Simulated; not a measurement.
Relax this structure to zero stress and force, keeping its symmetry:

```xyz
5
Lattice="4.9997 0.0000 0.0000 0.0000 4.9997 0.0000 0.0000 0.0000 4.9997" Properties=species:S:1:pos:R:3 pbc="T T T"
Rb    0.0000    0.0000    0.0000
Pd    2.4998    2.4998    2.4998
Cl    0.0000    2.4998    2.4998
Cl    2.4998    0.0000    2.4998
Cl    2.4998    2.4998    0.0000
```

These are results of DFT PBE+D3(BJ), scalar-relativistic, plane waves, PAW, not measurements.

Settings: cutoff 420 eV, Γ-centred mesh 8×8×8 on the computed 5-atom cell, Gaussian smearing of 0.10 eV; no spin polarisation.

Q: What does it relax to?

A: The volume decreases by 0.92 Å³/atom to 24.07 Å³/atom, and the energy falls by 4.5 meV/atom. Final structure:
```cif
data_structure
_symmetry_space_group_name_H-M 'P 1'
_symmetry_Int_Tables_number 1
_cell_length_a 4.9375
_cell_length_b 4.9375
_cell_length_c 4.9375
_cell_angle_alpha 90.000
_cell_angle_beta 90.000
_cell_angle_gamma 90.000
_cell_volume 120.37
loop_
_atom_site_label
_atom_site_type_symbol
_atom_site_fract_x
_atom_site_fract_y
_atom_site_fract_z
_atom_site_occupancy
Rb1 Rb 0.00000 0.00000 0.00000 1
Pd1 Pd 0.50000 0.50000 0.50000 1
Cl1 Cl 0.00000 0.50000 0.50000 1
Cl2 Cl 0.50000 0.00000 0.50000 1
Cl3 Cl 0.50000 0.50000 0.00000 1
```

Symmetry holds off the tilts and polar distortions that many cubic perovskites undergo.

Cost: 1 run of about 0.52 core-minutes, on Arm Neoverse V2 (shared hosts).